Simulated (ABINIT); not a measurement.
Runs of ABINIT 10.8.3 (patched build) on Si. Symmetry: Fd-3m, No. 227, cubic system. The conventional cell has a = 5.444 Å, b = 5.444 Å, c = 5.444 Å, α = 90.00°, β = 90.00°, γ = 90.00°. Si (site symmetry -43m) has 4 Si at 2.36 Å as nearest neighbours. 

| task | level | potentials or basis | cell | k mesh | cutoff (eV) | smearing | fine-grid cutoff | stop of the response cycle (tolvrs) | acoustic sum rule (asr) | cutoff of the screening (Ha) | bands in the sums | mesh quality | gap on the mesh (eV) | pressure (GPa) |
| --- | --- | --- | --- | --- | --- | --- | --- | --- | --- | --- | --- | --- | --- | --- |
| positron lifetime | PBEsol | JTH PAW PBE v2.0 | as given | 6 × 6 × 6 | 299 | fermi-dirac 0.05 eV | 598.65 eV | - | - | - | - | not flagged | 0.61 | -0.5 |
| dielectric tensor | PBE | PseudoDojo NC SR PBE v0.4.1 standard | as given | 4 × 4 × 4, with 4 shifts | 381 | fixed | - | 1e-09 | 2 | - | - | not flagged | - | (a) |
| dielectric tensor | LDA | PseudoDojo NC SR LDA v0.4.1 standard | as given | 4 × 4 × 4, with 4 shifts | 381 | fixed | - | 1e-08 | 2 | - | - | not flagged | - | -2.5 |
| relaxation of cell and atoms | LDA | JTH PAW LDA v2.0 | relaxed | 6 × 6 × 6 | 408 | fermi-dirac 0.05 eV | 816.342 eV | - | - | - | - | not flagged | 0.58 | 0.0 |
| single point | LDA | PseudoDojo NC SR LDA v0.4.1 standard | as given | 6 × 6 × 6 | 327 | fermi-dirac 0.05 eV | - | - | - | - | - | not flagged | 0.63 | - |
| dielectric tensor | LDA | JTH PAW LDA v2.0 | as given | 4 × 4 × 4, with 4 shifts | 272 | fixed | 544.228 eV | 1e-10 | 2 | - | - | not flagged | - | (b) |

Alike in all rows: no spin polarisation.

Fill in the values left out.

(a) 1.2; (b) -2.2.

Caveats: the PAW basis is incomplete for the positron (some runs); the PAW data sets were made with another functional, which shifts forces and pressure a little (some runs).

A k mesh can miss the band edges.

Not every run made on this cell is shown here.

Run times: 6 timed runs behind this (inputs of 2 atoms) took 1.7 to 39 s of wall time each (median 7.6 s), on 1 to 4 threads or MPI ranks of various Arm Neoverse and Intel Xeon processors. For example: LDA single point, 1.7 s on one thread; LDA cell relaxation, 4 s on 4 MPI ranks. Each time covers all that its run computed. The hosts were shared with other jobs.
